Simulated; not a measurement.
Crystal: InGaAs2.

```
CELL_PARAMETERS angstrom
2.11442 1.22076 6.90051
-2.11442 1.22076 6.90051
0.00000 -2.44152 6.90051
ATOMIC_POSITIONS crystal
In 0.62486 0.62486 0.62486
As 0.49560 0.49560 0.49560
As 0.00475 0.00475 0.00475
Ga 0.12479 0.12479 0.12479
```

The cell comes from a database or a generator and needn't be the stable form of this composition.

- Program: an electronic-structure code
- Task: relaxation of cell and atoms
- Functional: PBEsol
- Potentials or basis: built-in PAW
- Cutoff: 420 eV (not typed: the program's choice for these potentials)
- k mesh: 7 × 7 × 7
- Occupations: fermi-dirac, width 0.05 eV
- Spin: no spin polarisation

At the start: volume 26.72 Å³/atom.

**Question.** How do energy, volume and symmetry change on relaxing?

**Answer.** It ends after 5 steps and the volume is 25.43 Å³/atom (-4.8 %); space group R3m (No. 160, to 0.05 Å).

The path:
```csv
step,energy change (eV),largest force (eV/Å),volume (Å³)
1,0.0000,0.0360,106.87
2,-0.0416,0.2123,100.64
3,-0.0464,0.0664,101.71
4,-0.0468,0.0044,101.71
5,-0.0458,0.0045,101.71
```

Final structure:
```xyz
4
Lattice="2.0771 1.1992 6.8054 -2.0771 1.1992 6.8054 0.0000 -2.3985 6.8054" Properties=species:S:1:pos:R:3 pbc="T T T"
In    0.0000    0.0000   12.7471
As    0.0000    0.0000   10.1136
As    0.0000    0.0000    0.1069
Ga    0.0000    0.0000    2.5527
```

Caveat: the plane-wave basis is chosen anew once the cell has moved, so the energies of steps on either side of that aren't comparable; the PAW data sets come from PBE, with cores solved anew for the run's functional, which leaves a small shift of forces and pressure.

Cost: the PBEsol cell relaxation behind this (4 atoms in its input) took 48 s on 2 threads of Arm Neoverse V2, with a peak memory of 0.47 GiB. Launch command: `dft run input.yaml --threads 2 --pin off --max-ram 5632MiB --backend cpu --events-out ev --progress --plain --runs-dir out`. The host was shared, so the time is rough. The program was a development build.
